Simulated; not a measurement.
**Si: a single point and what it writes**

One self-consistent run on Si (a structure type of another compound, with these elements put in), nothing relaxed, to see whether it is a metal or has a gap, how the charge is shared and how far the cell is from equilibrium.

Computed, not measured: unnamed code, DFT, r2SCAN, no spin polarisation, plane waves, PAW.

**Experimental background.**

Silicon, diamond-cubic phase (Si-I, Fd-3m): measured properties

Q: What are the lattice dimensions?
A: X-ray diffraction at room temperature on 99.999% pure silicon compressed in helium gives a zero-pressure volume of 20.021 ± 0.001 Å³ per atom from a Vinet fit [2]. A Birch–Murnaghan fit to the same data gives about 0.01 Å³ less [2], so the choice of equation outweighs the quoted error. EXAFS on a reference crystal gives a Si–Si distance of 2.355 ± 0.003 Å [8]. A static calculation omits zero-point expansion, which enlarges the volume by roughly 0.5%; thermal expansion up to room temperature adds much less.

Q: How stiff is the crystal?
A: Phonon imaging of an undoped [100] platelet at ambient conditions gives C₁₁ = 165.7, C₁₂ = 63.9 and C₄₄ = 79.5 GPa, from a fit that leaves out the undetected fast transverse mode [6]. At 7.75 GPa the constants are 196.9, 104 and 80 GPa [6]. The ambient set implies a bulk modulus near 98 GPa, the usual value. The Vinet fit gives 101.5 ± 0.3 GPa with a pressure derivative of 3.43 ± 0.05 [2]; this derivative is unusually low (about 4.2 is usual), and since the two parameters are correlated, they are best used together. For the third-order combination C₁₁₁ + 2C₁₁₂, phonon imaging gives −1860 GPa, beside −1854 and −1729 GPa quoted from earlier experiments [6].

Q: What is the band gap?
A: The indirect optical gap is 1.1230 ± 0.0023 eV at 293 K, measured by transmittance on a non-irradiated, high-resistivity phosphorus-doped crystal [1]. It is the intercept of a straight line fitted to the square root of the absorption coefficient between 1.2 and 1.3 eV [1], so it still contains phonon and exciton energies. Electron–phonon coupling places the gap below that of a static lattice: zero-point motion lowers it by roughly 0.06 eV, and warming to room temperature by roughly another 0.05 eV.

Q: What other spectroscopic values are there?
A: Second-derivative ellipsometry at room temperature places the E₁ and E₂ critical points at 3.4 and 4.3 eV; the silicon wafer lay under a suboxide layer, and the source assigns both features to the wafer [4]. The refractive index, derived from reflectance, is 3.476 ± 0.014 at 1543 nm and 3.441 ± 0.025 at 2140 nm [3]. At 2504 and 3011 nm it is 3.31 and 3.30, each ± 0.16 [3]; this apparent drop lies within the error and should not be read as dispersion. The Raman line of a silicon substrate beneath ReS₂ lies at 520.7 cm⁻¹ at room temperature [5]. In photoemission from clean p-type Si(100), the Si 2p level lies 98.90 ± 0.05 eV below the valence-band edge, which was found by linear extrapolation [7].

Q: Up to what pressure does this phase persist?
A: On compression in helium at room temperature, diffraction peaks of the β-tin and Imma phases appear at 13.1 GPa, alongside those of the diamond phase [2]. This is an onset on loading, and the equilibrium transition pressure may be lower.

Sources

[1] "Influence of radiation damage on the absorption of near-infrared light in silicon" (2019, arXiv:1905.03874)
[2] "Quasi-hydrostatic equation of state of silicon up to 1 megabar at ambient temperature" (2019, doi:10.1038/s41598-019-51931-1)
[3] "Tunable Optical Coherence Tomography in the Infrared Range Using Visible Photons" (2017, arXiv:1710.02343)
[4] "Investigation of physical and electrical properties of a suboxide layer at Si/Si-hexafluoride interface" (2024, doi:10.1038/s41598-024-63377-1)
[5] "Raman vibrational spectra of bulk to monolayer ReS2 with lower symmetry" (2015, arXiv:1502.02835)
[6] "Equation of State, Stability, Anisotropy and Nonlinear Elasticity of Diamond-Cubic (ZB) Silicon by Phonon Imaging at High Pressure" (2010, arXiv:1007.2730)
[7] "Effects of Annealing Ambient on the Characteristics of LaAlO3 Films Grown by Atomic Layer Deposition" (2017, doi:10.1186/s11671-017-1889-z)
[8] "High resolution scanning tunnelling microscopy and extended x-ray-absorption fine structure study of the (533) silicide structure on Cu(001)" (2013, arXiv:1308.2076)

Compared below:

From “Enhanced near-infrared absorber: two-step fabricated structured black silicon and its device application”, 2018, pmc:6179974, for a bulk crystal of Si at 300 K: band gap 1.12 eV (indirect).

The results are compared with them further down.

**1. The system as given**

The structure is cubic, space group Fd-3m (No. 227). Conventional cell: a = 5.476 Å, b = 5.476 Å, c = 5.476 Å, α = 90.00°, β = 90.00°, γ = 90.00°. Si (site symmetry -43m) is surrounded by 4 Si at 2.37 Å.

Its coordinates follow in the input file.

The run starts from a saved solution of this cell (checkpoint.read), perhaps found on another mesh.

**2. The calculation**

input.yaml

```yaml
crystal:
  lattice:
    - [0.0, 2.738055, 2.738055]
    - [2.738055, 0.0, 2.738055]
    - [2.738055, 2.738055, 0.0]
  atoms:
    - { symbol: Si, position: [0.0, 0.0, 0.0] }
    - { symbol: Si, position: [0.25, 0.25, 0.25] }
  symmetry: { tolerance: 0.0003 }
kpoints:
  mp_grid: { grid: [8, 8, 8], shift: [0, 0, 0] }
  band_path:
    path:
      - [0.0, 0.0, 0.0]
      - [0.5, 0.0, 0.5]
      - [0.625, 0.25, 0.625]
      - [0.375, 0.375, 0.75]
      - [0.0, 0.0, 0.0]
      - [0.5, 0.5, 0.5]
      - [0.5, 0.25, 0.75]
      - [0.5, 0.0, 0.5]
    npoints: 8
magnetization:
  spin_polarized: false
scf:
  occupations: { method: methfessel_paxton, width: 0.1275 }
  lower_state_search: "off"
  max_iter: 200
hamiltonian:
  pseudopotentials: { kind: paw }
  xc: r2scan
basis:
  ecutwfc: 500
  fft_grid_basis: typed
output:
  forces: true
  stress: true
  eigenvalues: true
  bader: true
  populations: true
  elf: true
  write_potential: true
  volumetric_format: npy
  dos:
    e_range: [-12, 8]
    de: 0.05
    projected: { site_lists: { Si: [Si] } }
checkpoint:
  read: saved_state
```

Output:

```text
Warning: RAYON_NUM_THREADS=1 ignored (pool sized by the plan → 1); use --threads N
Engine: dft, aarch64-unknown-linux-gnu
Pseudopotentials: kind: paw
Pseudopotential: Si, paw, valence charge 4, recommended cutoff 500 eV (meta_gga), Si.paw
Functional definition: r2SCAN
  parameter k0 = 0.174
  parameter k1 = 0.065
  parameter a1 = 4.9479
  exchange = r2scan_x(k0 = k0, k1 = k1, a1 = a1)
  correlation = r2scan_c
Crystal: 2 atoms, lattice volume = 41.054 Å³
Basis set: ecut = 500 eV, 1037 PW (Γ), exchange–correlation on 120×120×120 points (64 copies of the dense FFT grid, shifted against one another)
Bands: 8, of which v1, the nominal top of the filled ones, is band 4 counted from 1 (3 counted from 0)
Symmetry: 48 space group operations
Space group: Fd-3m (ITA 227), of the structure as read, at distance tolerance 1.0e-3 Å
k-points: 29 of 512
Non-local potential: Si, projectors of the file, l = 0: 2, l = 1: 2, l = 2: 2
PAW form: soft (Blöchl's): semilocal exchange-correlation on the pseudo side does not see the compensation charge
PAW frozen core: Si, regenerated for the run's functional (the file was generated under x = pbe(κ = 0.804, μ = 0.2195149727645171), c = pbe(β = 0.06672455060314922))
PAW one-centre angular grid: Si, 302 points (default); XC on 160 Gauss nodes
Initial density: read from a saved state, or passed on in memory by an earlier SCF of this step, an earlier step, the calling program or the single point that the run made first
Initial wavefunctions: pseudopotential atomic-orbital guess
Functional: x = r2scan, c = r2scan; τ floored in thin density (d = 2e-4 eV/Å³)
iter 1 solved again at ethr=1.10e-6 eV; its pass at ethr=3.10e-3 eV (dr2=8.81e-5 eV) is discarded
SCF iter   1: F=—  HF=-1278.126449 eV  |F-HF|=—  |Δ(HF+E_count)|=         —  Δρ=3.20e-4  dr2=5.04e-5  dr2_τ=2.13e-4  ethr=1.10e-6  ⟨swp⟩=2.6  Hψ=2647  notcnv=0
preconditioner: auto → none  [insulator: Δε(μ)=0.834 eV  Ē_g=9.947 eV  σ=0.128 eV  W_gap=1.00  n_scr=8 (ndim 8)  ℏωp=16.4 eV  f_vac=0.000  D(μ)=-0.00/eV (n_scr^D=0)  ε∞_Penn≈3.7]
SCF iter   2: F=—  HF=-1278.126406 eV  |F-HF|=—  |Δ(HF+E_count)|=   4.27e-5  S|Δr|=    0.00e0  Δρ=1.33e-4  dr2=6.71e-6  dr2_τ=6.42e-8  ethr=6.30e-7  ⟨swp⟩=2.0  Hψ=348  notcnv=0
SCF iter   3: F=—  HF=-1278.126407 eV  |F-HF|=—  |Δ(HF+E_count)|=   1.51e-6  S|Δr|=    0.00e0  Δρ=2.09e-5  dr2=1.06e-7  dr2_τ=6.21e-9  ethr=8.39e-8  ⟨swp⟩=2.0  Hψ=348  notcnv=0
SCF iter   4: F=-1278.126408 eV  HF=-1278.126408 eV  |F-HF|=1.07e-8  |Δ(HF+E_count)|=   4.16e-7  S|Δr|=    0.00e0  Δρ=1.56e-6  dr2=1.09e-9  dr2_τ=1.97e-10  ethr=1.25e-9  ⟨swp⟩=9.4  Hψ=1715  notcnv=0
SCF 1 converged in 4 iterations: F = -1278.126408 eV  dr2 = 1.09e-9
NSCF: frozen V_eff on 57 k-points
SCF converged after 4 iterations
Stability not checked: this state was not tested for a lower state beside it, because cold or Methfessel-Paxton smearing, or corrected tetrahedra, fill the levels in a way that the test cannot read (fill_not_monotonic; see scf.lower_state_search)
Free energy (F): -1278.126408 eV
Harris-Foulkes:  -1278.126408 eV  (|F-HF|=1.07e-8)
Internal energy: -1278.126408 eV  (E = F + TS)
E sigma→0 (E₀):  -1278.126408 eV
Entropy (-TS):   0.000000 eV (0.000 meV/atom)
Fermi energy:    6.305910 eV
Step filling:    the computed levels leave a gap of 0.8377 eV = 6.6 smearing widths at the electron count; against every level under it full and every level over it empty, smearing changes F+E_penalty+E_count by +1.12e-5 meV and its σ→0 estimate by -5.17e-5 meV
--- Per-component energies (eV) ---
  E_band       = 5.381399
  E_kinetic    = 80.230796
  E_local      = -54.829323  (includes V_loc(G=0)·N_el)
  E_nonlocal   = 49.755678
  E_hartree    = 15.196959
  E_xc         = -102.740749
  E_vxc        = -99.119800  (∫ρ·V_xc dr)
  E_paw        = -1038.950171  (= ΣΔE_a)
  E_vpaw       = -4.930546  (= ΣTr[D̂ρ^β])
  E_aug_tail   = 0.000009  (compensation charges beyond the density's cutoff)
  E_vtau       = 3.880887  (kinetic-family band-sum trace: ∫τ·v_τ [+ j·A + Jᵃ·Aᵃ] dr)
  E_ewald      = -226.636739
  E_core_change = -0.152866  (= ΣΔE_core)
  E_smearing   = 0.000000  (= −TS)
  E_closure    = 0.000000  (closes the sum)
  Σ components = -1278.126408   (vs F -1278.126408, Δ=0.00e0)
--- Forces (eV/Å), atoms counted from 1 ---
  atom   1  Si     0.00000000    -0.00000000    -0.00000000
  atom   2  Si     0.00000000    -0.00000000     0.00000000
  max |Σ_I F_I| component: 4.63e-17 eV/Å
--- Stress (GPa, compression-positive) ---
       -1.631617      -0.000000       0.000000
       -0.000000      -1.631617      -0.000000
        0.000000       0.000000      -1.631617
  P = ⅓ Tr σ = -1.6316 GPa (-16.316 kbar)
--- Band table (eV; the first three rows and the last of 29) ---
  k-point 0: bands = ["-6.4653", "5.8942", "5.8942", "5.8942", "8.6257", "8.6257", "8.6257", "9.5677"]
  k-point 1: bands = ["-6.2548", "4.2636", "5.5953", "5.5953", "8.6128", "9.0656", "9.0656", "10.9257"]
  k-point 2: bands = ["-5.6416", "1.8649", "5.1039", "5.1039", "8.1597", "9.6168", "9.6168", "13.2254"]
  k-point 28: bands = ["-2.0279", "-2.0279", "1.9694", "1.9694", "10.4819", "10.4819", "11.2164", "11.2164"]
--- Löwdin populations: 2 sites ---
  site symbol       q [e]
     0     Si      3.9610
     1     Si      3.9610
  spilling = 0.009760 (of n_electrons = 8.000000)
--- Bader charges: 2 sites ---
  site symbol  charge [e]  shift [e]
     0     Si      0.0001     0.0000
     1     Si     -0.0001     0.0000
  estimated error of the sums over rays = 9.5e-5 e
```

It took 27 s on 1 thread of an Arm CPU, shared host; peak memory 0.39 GiB.

**3. How far from equilibrium**

All forces vanish by the symmetry of the sites.

Diagonalising the stress gives -1.63, -1.63, -1.63 GPa, so P = -1.63 GPa (positive in compression).

**4. The band path (bands.tsv)**

Levels near the valence-band top on the mesh at the path's corners (eV):

| point | band 2 | band 3 | band 4 | band 5 | band 6 | band 7 |
| --- | --- | --- | --- | --- | --- | --- |
| Γ | 0.00 | 0.00 | 0.00 | 2.73 | 2.73 | 2.73 |
| X | -8.08 | -2.95 | -2.95 | 0.95 | 0.95 | 10.64 |
| U | -7.47 | -4.38 | -2.51 | 1.45 | 4.44 | 7.86 |
| K | -7.47 | -4.38 | -2.51 | 1.45 | 4.44 | 7.86 |
| Γ | 0.00 | 0.00 | 0.00 | 2.73 | 2.73 | 2.73 |
| L | -7.16 | -1.25 | -1.25 | 1.78 | 3.58 | 3.58 |
| W | -7.92 | -3.92 | -3.92 | 4.59 | 4.59 | 5.32 |
| X | -8.08 | -2.95 | -2.95 | 0.95 | 0.95 | 10.64 |

The same bands between the corners:

```
distance (1/Å)  band 4  band 5
          0.00    0.00    2.73
          0.29   -0.83    2.20
          0.57   -1.95    1.34
          0.86   -2.69    0.84
          1.15   -2.95    0.95
          1.25   -2.92    0.98
          1.35   -2.84    1.08
          1.45   -2.70    1.24
          1.55   -2.51    1.45
          1.73   -2.79    2.27
          1.90   -3.13    3.83
          2.08   -2.79    2.27
          2.26   -2.51    1.45
          2.56   -1.70    2.36
          2.86   -0.77    3.20
          3.17   -0.16    3.06
          3.47    0.00    2.73
          3.72   -0.30    2.72
          3.97   -0.79    2.27
          4.22   -1.13    1.90
          4.47   -1.25    1.78
          4.67   -1.51    2.54
          4.87   -2.22    3.32
          5.07   -3.13    3.83
          5.28   -3.92    4.59
          5.42   -3.81    3.45
          5.56   -3.50    2.22
          5.71   -3.13    1.31
          5.85   -2.95    0.95
```

**5. Density of states**

Counts of states in windows (eV from the Fermi level; tetrahedra), total and projected:

| from | to | total | Si s | Si p |
| --- | --- | --- | --- | --- |
| -9.0 | -8.0 | 0.16 | 0.10 | 0.06 |
| -8.0 | -7.0 | 0.79 | 0.36 | 0.42 |
| -7.0 | -6.0 | 0.54 | 0.22 | 0.31 |
| -6.0 | -5.0 | 0.29 | 0.11 | 0.18 |
| -5.0 | -4.0 | 0.81 | 0.09 | 0.72 |
| -4.0 | -3.0 | 1.30 | 0.08 | 1.21 |
| -3.0 | -2.0 | 1.36 | 0.05 | 1.30 |
| -2.0 | -1.0 | 0.78 | 0.01 | 0.75 |
| -1.0 | 0.0 | 0.09 | 0.00 | 0.08 |
| 0.0 | 1.0 | 0.09 | 0.03 | 0.05 |
| 1.0 | 2.0 | 0.75 | 0.20 | 0.43 |
| 2.0 | 3.0 | 1.46 | 0.33 | 0.86 |

On the mesh the valence top lies at -0.41 eV and the conduction bottom at 0.43 eV on this scale. The bands computed are complete only to about 3.3 eV above the Fermi level.

**6. Charges**

Gathered by element (positive charge: electrons given up): Löwdin charges also hold the electrons that the projection spills.

| element | atoms | Bader charge (e) | Bader volume (Å³) | Löwdin charge (e) |
| --- | --- | --- | --- | --- |
| Si | 2 | 0.00 | 20.5 | +0.04 |

**7. Fields in real space**

Maps in the plane spanned by b and c at height 0.250 along a (axes of the input's cell), one cell: b runs left to right (12 points from zero), c bottom to top (12 points), 60° apart. Inside the augmentation spheres the fields are the smooth ones.

Valence density. Values in e/Å³, 12 rows by 12 columns:
```
0.33 0.34 0.30 0.26 0.23 0.21 0.23 0.26 0.30 0.34 0.33 0.30
0.33 0.31 0.25 0.19 0.14 0.12 0.12 0.14 0.19 0.25 0.31 0.33
0.38 0.34 0.25 0.16 0.10 0.07 0.06 0.07 0.10 0.16 0.25 0.34
0.40 0.40 0.30 0.19 0.10 0.06 0.04 0.04 0.06 0.10 0.19 0.30
0.40 0.47 0.40 0.26 0.14 0.07 0.04 0.03 0.04 0.07 0.14 0.26
0.38 0.49 0.49 0.38 0.23 0.12 0.06 0.04 0.04 0.06 0.12 0.23
0.33 0.37 0.36 0.37 0.33 0.21 0.12 0.07 0.06 0.07 0.12 0.21
0.33 0.27 0.13 0.13 0.27 0.33 0.23 0.14 0.10 0.10 0.14 0.23
0.38 0.37 0.13 0.04 0.13 0.37 0.38 0.26 0.19 0.16 0.19 0.26
0.40 0.49 0.36 0.13 0.13 0.36 0.49 0.40 0.30 0.25 0.25 0.30
0.40 0.47 0.49 0.37 0.27 0.37 0.49 0.47 0.40 0.34 0.31 0.34
0.38 0.40 0.40 0.38 0.33 0.33 0.38 0.40 0.40 0.38 0.33 0.33
```

ELF. Ten even steps from '0' (0.02) to '9' (0.93):
```
588865688854
566653356665
886531113568
998630000368
999851000158
899863100136
556555310135
522225653356
852625886568
996226998668
999525999868
899855899855
```

Atoms within 0.2 Å of the plane, in fractions of b and c: Si at (0.25, 0.25).

Scans along the contacts give these minima of the density:

| contact | length (Å) | minimum at (fraction) | density (e/Å³) | ELF |
| --- | --- | --- | --- | --- |
| Si1–Si2 | 2.371 | none clear | – | – |

```
fraction  Si1–Si2
     0.2    0.297
     0.3    0.517
     0.4    0.577
     0.5    0.571
     0.6    0.577
     0.7    0.517
     0.8    0.297
```

(Smooth valence density in e/Å³ at fractions of each contact.)

**8. Results**

```
           quantity              value
      largest force         0.000 eV/Å
           pressure           -1.6 GPa
gap (mesh and path)  0.81 eV, indirect
   least direct gap            2.73 eV
```

There is a gap of 0.81 eV, with the least direct gap at 2.73 eV; within 0.7 eV of the edges the states project mainly on Si p (97 %) below and Si p (57 %) and Si s (28 %) above. A semilocal functional usually gives too small a gap. At -1.6 GPa the cell is stretched and would shrink.

Against the measured gap of Si, 1.12 eV (indirect; 300 K; “Enhanced near-infrared absorber: two-step fabricated structured black silicon and its device application”, 2018, pmc:6179974), the calculated 0.81 eV is off by -27.8 %. The calculation is for zero temperature, without spin-orbit coupling, at a pressure of -1.6 GPa, and reads a Kohn-Sham gap on the points sampled.
